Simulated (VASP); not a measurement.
# Ba (Im-3m) in VASP: settings compared

The runs below take Ba through relaxation of cell and atoms, single point, relaxation of the atoms, with revPBE+D4, RPBE, SCAN+D3(BJ), PBEsol.

All numbers are computed with VASP 6.6.1; they aren't measurements. Logs are shortened: lines on timing, memory, paths and dates and some standing lists are left out, and cuts for length are marked.

### 1 The structure

It takes space group Im-3m (No. 229, cubic). The conventional cell has a = 5.013 Å, b = 5.013 Å, c = 5.013 Å, α = 90.00°, β = 90.00°, γ = 90.00°. Ba (site symmetry m-3m) is surrounded by 8 Ba at 4.34 Å.

### 2 Relaxation of cell and atoms, revPBE+D4, non-collinear spin, ferromagnetic start

INCAR reads:

```
PREC = Accurate
ENCUT = 800
EDIFF = 1E-7
ISMEAR = 0
SIGMA = 0.05
LREAL = False
LASPH = True
NELM = 60
ALGO = Normal
ISIF = 3
LWAVE = False
LCHARG = False
LNONCOLLINEAR = True
MAGMOM = 0.354 0.354 0
LORBIT = 11
GGA = RE
IVDW = 13
IBRION = 2
NSW = 60
EDIFFG = -0.05
```

KPOINTS reads:

```
regular mesh
0
Gamma
  6 6 6
```

POSCAR reads:

```
Ba
4.3414
   -0.577348320818      0.577348320818      0.577348320818
    0.577348320818     -0.577348320818      0.577348320818
    0.577348320818      0.577348320818     -0.577348320818
Ba
1
Direct
    0.0000000000      0.0000000000      0.0000000000
```

Potentials or basis: VASP PAW PBE potentials, release 64 (Ba_sv).

Started as:

```console
> cat potpaw_PBE.64/Ba_sv/POTCAR > POTCAR
> mpirun -np 1 vasp_ncl > vasp.out
```

OUTCAR:

```text
PREC = Accurate
   ENCUT = 800
   EDIFF = 1E-7
   ISMEAR = 0
   LREAL = False
   LASPH = True
   NELM = 60
   ISIF = 3
   LNONCOLLINEAR = True
   LORBIT = 11
   GGA = RE
   IVDW = 13
   IBRION = 2
   NSW = 60
   EDIFFG = -0.05

 ion  position               nearest neighbor table
   1  0.000  0.000  0.000-

  LATTYP: Found a body centered cubic cell.
 ALAT       =     5.0130000000

  Lattice vectors:

 A1 = (  -2.5065000000,   2.5065000000,   2.5065000000)
 A2 = (   2.5065000000,  -2.5065000000,   2.5065000000)
 A3 = (   2.5065000000,   2.5065000000,  -2.5065000000)

Analysis of symmetry for initial positions (statically):
=====================================================================
 Subroutine PRICEL returns:
 Original cell was already a primitive cell.

 Routine SETGRP: Setting up the symmetry group for a
 body centered cubic supercell.

 Subroutine GETGRP returns: Found 48 space group operations
 (whereof 48 operations were pure point group operations)
 out of a pool of 48 trial point group operations.

The static configuration has the point symmetry O_h .

Analysis of symmetry for dynamics (positions and initial velocities):
=====================================================================
 Subroutine PRICEL returns:
 Original cell was already a primitive cell.

 Routine SETGRP: Setting up the symmetry group for a
 body centered cubic supercell.

 Subroutine GETGRP returns: Found 48 space group operations
 (whereof 48 operations were pure point group operations)
 out of a pool of 48 trial point group operations.

The dynamic configuration has the point symmetry O_h .

Analysis of structural, dynamic, and magnetic symmetry:
=====================================================================
 Subroutine PRICEL returns:
 Original cell was already a primitive cell.

[... 689 lines left out ...]
# of ion       s       p       d       tot
------------------------------------------
    1        2.066   5.568   0.257   7.891

 magnetization (x)

# of ion       s       p       d       tot
------------------------------------------
    1        0.000   0.000  -0.000   0.000

 magnetization (y)

# of ion       s       p       d       tot
------------------------------------------
    1        0.000   0.000  -0.000   0.000

 magnetization (z)

# of ion       s       p       d       tot
------------------------------------------
    1        0.000  -0.000  -0.000  -0.000

  DFT-D4 for vdW energy calculation
  ---------------------------------------------------------------------------------------------
  Edisp (eV):   -0.16675

  FORCE on cell =-STRESS in cart. coord.  units (eV):
  Direction    XX          YY          ZZ          XY          YZ          ZX
  --------------------------------------------------------------------------------------
  -------------------------------------------------------------------------------------
  Total       0.00377     0.00377     0.00377     0.00000    -0.00000     0.00000
  in kB       0.09264     0.09264     0.09265     0.00001    -0.00004     0.00004
  external pressure =        0.09 kB  Pullay stress =        0.00 kB

 VOLUME and BASIS-vectors are now :
 -----------------------------------------------------------------------------
  energy-cutoff  :      800.00
  volume of cell :       65.14
      direct lattice vectors                 reciprocal lattice vectors
    -2.534669806  2.534669806  2.534670108     0.000000045  0.197264353  0.197264375
     2.534668642 -2.534668642  2.534667786     0.197264444 -0.000000045  0.197264465
     2.534669805  2.534668641 -2.534668947     0.197264399  0.197264399  0.000000000

  length of vectors
     4.390177058  4.390174374  4.390175715     0.278973939  0.278974067  0.278973988

 FORCES acting on ions
    electron-ion (+dipol)            ewald-force                    non-local-force                 convergence-correction
 -----------------------------------------------------------------------------------------------
   0.158E-14 0.846E-15 0.469E-15   -.817E-16 0.452E-15 -.157E-14   0.103E-24 -.103E-24 -.103E-24   -.548E-14 -.906E-14 -.590E-14
 -----------------------------------------------------------------------------------------------
   0.158E-14 0.846E-15 0.469E-15   -.817E-16 0.452E-15 -.157E-14   0.103E-24 -.103E-24 -.103E-24   -.548E-14 -.906E-14 -.590E-14

 POSITION                                       TOTAL-FORCE (eV/Angst)
 -----------------------------------------------------------------------------------
     -0.00000      0.00000      0.00000         0.000000      0.000000     -0.000000
 -----------------------------------------------------------------------------------
    total drift:                               -0.000000     -0.000000     -0.000000

--------------------------------------------------------------------------------------------------------

  FREE ENERGIE OF THE ION-ELECTRON SYSTEM (eV)
  ---------------------------------------------------
  free  energy   TOTEN  =        -1.8766620050 eV

  energy  without entropy=       -1.8743899011  energy(sigma->0) =       -1.87552595
 d Force =-0.1090123E-61[-0.103E-62,-0.208E-61]  d Energy = 0.5755185E-03-0.576E-03
 d Force =-0.4335325E-48[-0.269E-47, 0.183E-47]  d Ewald  =-0.3009677E+01 0.301E+01

--------------------------------------------------------------------------------------------------------

--------------------------------------------------------------------------------------------------------

--------------------------------------------------------------------------------------------------------

 reached required accuracy - stopping structural energy minimisation

 total charge

# of ion       s       p       d       tot
------------------------------------------
    1        2.066   5.568   0.257   7.891

 magnetization (x)

# of ion       s       p       d       tot
------------------------------------------
    1        0.000   0.000  -0.000   0.000

 magnetization (y)

# of ion       s       p       d       tot
------------------------------------------
    1        0.000   0.000  -0.000   0.000

 magnetization (z)

# of ion       s       p       d       tot
------------------------------------------
    1        0.000  -0.000  -0.000  -0.000

=======================================================================
```

Run time: 9.9 min. Hardware: 1 thread of Intel Xeon Platinum 8488C (Sapphire Rapids), shared host; peak memory 0.63 GiB.

What came out:

```
Free energy                                           : -1.8767 eV
Relaxed volume                                        : 65.14 Å³/atom
Relaxed cell                                          : a = 4.390 Å, b = 4.390 Å, c = 4.390 Å, α = 109.47°, β = 109.47°, γ = 109.47°
Space group after relaxing (to 0.05 Å)                : Im-3m (No. 229)
Energy gained by relaxing                             : 2.0 meV/atom
Ionic steps                                           : 3
Pressure after relaxing                               : 0.0 GPa
Band gap on the k mesh                                : none (metal or under the smearing width)
Net moment                                            : 0.00 μB per cell
Valence electrons inside the program's atomic spheres : Ba 7.89
Dispersion energy per atom                            : -0.167 eV
```

The path:
```tsv
step	energy change (eV)	largest force (eV/Å)	pressure (GPa)	volume (Å³)
1	0.0000	0.0000	0.28	62.99
2	-0.0014	0.0000	0.15	64.01
3	-0.0020	0.0000	0.01	65.14
```

Final structure:
```
Ba
1.0
    -2.53467    2.53467    2.53467
     2.53467   -2.53467    2.53467
     2.53467    2.53467   -2.53467
Ba
1
Direct
  0.00000 0.00000 0.00000
```

Levels at points of the mesh, in eV from the Fermi level:
```csv
k point,band 6,band 7,band 8,band 9,band 10,band 11,band 12,band 13,band 14,band 15
"(0.00, 0.00, 0.00)",-14.00,-14.00,-14.00,-2.76,-2.76,1.78,1.78,1.78,1.78,1.78
"(0.50, 0.00, 0.00)",-14.13,-14.00,-14.00,-0.90,-0.90,0.67,0.67,1.08,1.08,3.08
"(0.00, 0.50, 0.00)",-14.13,-14.00,-14.00,-0.90,-0.90,0.67,0.67,1.08,1.08,3.08
"(0.00, 0.00, 0.50)",-14.13,-14.00,-14.00,-0.90,-0.90,0.67,0.67,1.08,1.08,3.08
"(0.50, 0.50, 0.00)",-14.13,-14.00,-14.00,-0.90,-0.90,0.67,0.67,1.08,1.08,3.08
"(0.50, 0.50, 0.50)",-14.28,-14.28,-14.28,-0.55,-0.55,-0.55,-0.55,4.16,4.16,4.16
```

Moments on the atoms (μB; x, y, z):
```
Ba  0.00 0.00 0.00
```

Caveat: the PAW data sets were made with another functional, which shifts forces and pressure a little; pairwise dispersion overbinds metals, which lowers pressure and volume; the relaxation stopped at a loose force limit of 0.05 eV/Å, so its end isn't a converged minimum.

### 3 Single point, RPBE

INCAR reads:

```
SYSTEM = Ba
  ALGO = Normal
  EDIFF = 1E-7
  ENCUT = 520
  GGA = RP
  ISIF = 2
  ISMEAR = 0
  LASPH = .TRUE.
  LCHARG = .FALSE.
  LREAL = .FALSE.
  LWAVE = .FALSE.
  NBANDS = 11
  NELM = 80
  PREC = Accurate
  SIGMA = 0.1
```

KPOINTS reads:

```
k-points
0
G
  8 8 8
  0 0 0
```

POSCAR is that of step 2.

Potentials or basis: VASP PAW PBE potentials, release 64 (Ba_sv).

Started as:

```console
> cat potpaw_PBE.64/Ba_sv/POTCAR > POTCAR
> mpirun -np 1 vasp_std > vasp.out
```

Wall time 11 s (1 thread of Intel Xeon Platinum 8488C (Sapphire Rapids), shared host); peak memory 0.17 GiB.

The run converged. Its results:

```yaml
Free_energy: -1.6813 eV
Pressure: 0.7 GPa
Band_gap_on_the_k_mesh: none (metal or under the smearing width)
```

Levels at points of the mesh, in eV from the Fermi level:
```tsv
k point	band 2	band 3	band 4	band 5	band 6	band 7	band 8	band 9
(0.00, 0.00, 0.00)	-13.86	-13.86	-13.86	-2.71	1.90	1.90	1.90	3.26
(0.50, 0.00, 0.00)	-14.31	-14.00	-13.86	-0.84	0.75	1.25	3.25	3.82
(0.50, 0.50, 0.50)	-14.17	-14.17	-14.17	-0.52	-0.52	4.40	4.40	4.40
```

Caveat: the PAW data sets were made with another functional, which shifts forces and pressure a little. Spin-orbit coupling is left out, which matters for the levels of Ba.

### 4 Single point, RPBE

run.py reads:

```python
from ase.calculators.vasp import Vasp
from ase.dft.bandgap import bandgap
from ase.io import read

atoms = read('Ba.cif', primitive_cell=True, subtrans_included=False)
calc = Vasp(
    directory='calc',
    xc='rpbe',
    pp='PBE',
    setups='recommended',
    prec='Accurate',
    encut=520,
    ediff=1e-06,
    ismear=0,
    sigma=0.1,
    lreal=False,
    lasph=True,
    nelm=80,
    algo='Fast',
    isif=2,
    lwave=False,
    lcharg=False,
    kpts=[8, 8, 8],
    gamma=True,
)
atoms.calc = calc

print('energy (eV):', atoms.get_potential_energy())
print('free energy (eV):', atoms.get_potential_energy(force_consistent=True))
print('forces (eV/A):')
print(atoms.get_forces())
print('stress (eV/A^3, Voigt):', atoms.get_stress())
print('Fermi level (eV):', calc.get_fermi_level())
gap, top, bottom = bandgap(calc)
print('band gap (eV):', gap, 'from (spin, k, band)', top, 'to', bottom)
```

Ba.cif reads:

```cif
data_Ba
_cell_length_a 5.01300000
_cell_length_b 5.01300000
_cell_length_c 5.01300000
_cell_angle_alpha 90.00000000
_cell_angle_beta 90.00000000
_cell_angle_gamma 90.00000000
_space_group_name_H-M_alt 'Im-3m'
_space_group_name_Hall '-I 4 2 3'
_space_group_IT_number 229
loop_
_space_group_symop_operation_xyz
'x,y,z'
'-x,-y,-z'
'-y,x,z'
'y,-x,-z'
'-x,-y,z'
'x,y,-z'
'y,-x,z'
'-y,x,-z'
'x,-y,-z'
'-x,y,z'
'-y,-x,-z'
'y,x,z'
'-x,y,-z'
'x,-y,z'
'y,x,-z'
'-y,-x,z'
'z,x,y'
'-z,-x,-y'
'z,-y,x'
'-z,y,-x'
'z,-x,-y'
'-z,x,y'
'z,y,-x'
'-z,-y,x'
'-z,x,-y'
'z,-x,y'
'-z,-y,-x'
'z,y,x'
'-z,-x,y'
'z,x,-y'
'-z,y,x'
'z,-y,-x'
'y,z,x'
'-y,-z,-x'
'x,z,-y'
'-x,-z,y'
'-y,z,-x'
'y,-z,x'
'-x,z,y'
'x,-z,-y'
'-y,-z,x'
'y,z,-x'
'-x,-z,-y'
'x,z,y'
'y,-z,-x'
'-y,z,x'
'x,-z,y'
'-x,z,-y'
'x+1/2,y+1/2,z+1/2'
'-x+1/2,-y+1/2,-z+1/2'
'-y+1/2,x+1/2,z+1/2'
'y+1/2,-x+1/2,-z+1/2'
'-x+1/2,-y+1/2,z+1/2'
'x+1/2,y+1/2,-z+1/2'
'y+1/2,-x+1/2,z+1/2'
'-y+1/2,x+1/2,-z+1/2'
'x+1/2,-y+1/2,-z+1/2'
'-x+1/2,y+1/2,z+1/2'
'-y+1/2,-x+1/2,-z+1/2'
'y+1/2,x+1/2,z+1/2'
'-x+1/2,y+1/2,-z+1/2'
'x+1/2,-y+1/2,z+1/2'
'y+1/2,x+1/2,-z+1/2'
'-y+1/2,-x+1/2,z+1/2'
'z+1/2,x+1/2,y+1/2'
'-z+1/2,-x+1/2,-y+1/2'
'z+1/2,-y+1/2,x+1/2'
'-z+1/2,y+1/2,-x+1/2'
'z+1/2,-x+1/2,-y+1/2'
'-z+1/2,x+1/2,y+1/2'
'z+1/2,y+1/2,-x+1/2'
'-z+1/2,-y+1/2,x+1/2'
'-z+1/2,x+1/2,-y+1/2'
'z+1/2,-x+1/2,y+1/2'
'-z+1/2,-y+1/2,-x+1/2'
'z+1/2,y+1/2,x+1/2'
'-z+1/2,-x+1/2,y+1/2'
'z+1/2,x+1/2,-y+1/2'
'-z+1/2,y+1/2,x+1/2'
'z+1/2,-y+1/2,-x+1/2'
'y+1/2,z+1/2,x+1/2'
'-y+1/2,-z+1/2,-x+1/2'
'x+1/2,z+1/2,-y+1/2'
'-x+1/2,-z+1/2,y+1/2'
'-y+1/2,z+1/2,-x+1/2'
'y+1/2,-z+1/2,x+1/2'
'-x+1/2,z+1/2,y+1/2'
'x+1/2,-z+1/2,-y+1/2'
'-y+1/2,-z+1/2,x+1/2'
'y+1/2,z+1/2,-x+1/2'
'-x+1/2,-z+1/2,-y+1/2'
'x+1/2,z+1/2,y+1/2'
'y+1/2,-z+1/2,-x+1/2'
'-y+1/2,z+1/2,x+1/2'
'x+1/2,-z+1/2,y+1/2'
'-x+1/2,z+1/2,-y+1/2'
loop_
_atom_site_label
_atom_site_type_symbol
_atom_site_symmetry_multiplicity
_atom_site_Wyckoff_symbol
_atom_site_fract_x
_atom_site_fract_y
_atom_site_fract_z
_atom_site_occupancy
Ba1 Ba 2 a 0.0000000000 0.0000000000 0.0000000000 1
```

Started as:

```console
> python run.py
```

Wall time 19 s (1 thread of Intel Xeon Platinum 8488C (Sapphire Rapids), shared host); peak memory 0.17 GiB.

It converged, with:

| Quantity | Value |
| --- | --- |
| Free energy | -1.6813 eV |
| Pressure | 0.7 GPa |
| Band gap on the k mesh | none (metal or under the smearing width) |

Levels at points of the mesh, in eV from the Fermi level:
```tsv
k point	band 3	band 4	band 5	band 6	band 7	band 8
(0.00, 0.00, 0.00)	-13.86	-13.86	-2.71	1.90	1.90	1.90
(0.50, 0.00, 0.00)	-14.00	-13.86	-0.84	0.75	1.25	3.25
(0.50, 0.50, 0.50)	-14.17	-14.17	-0.52	-0.52	4.40	4.40
```

Caveat: the PAW data sets were made with another functional, which shifts forces and pressure a little. Spin-orbit coupling is left out, which matters for the levels of Ba.

(Part 1 of 2 ends here.)
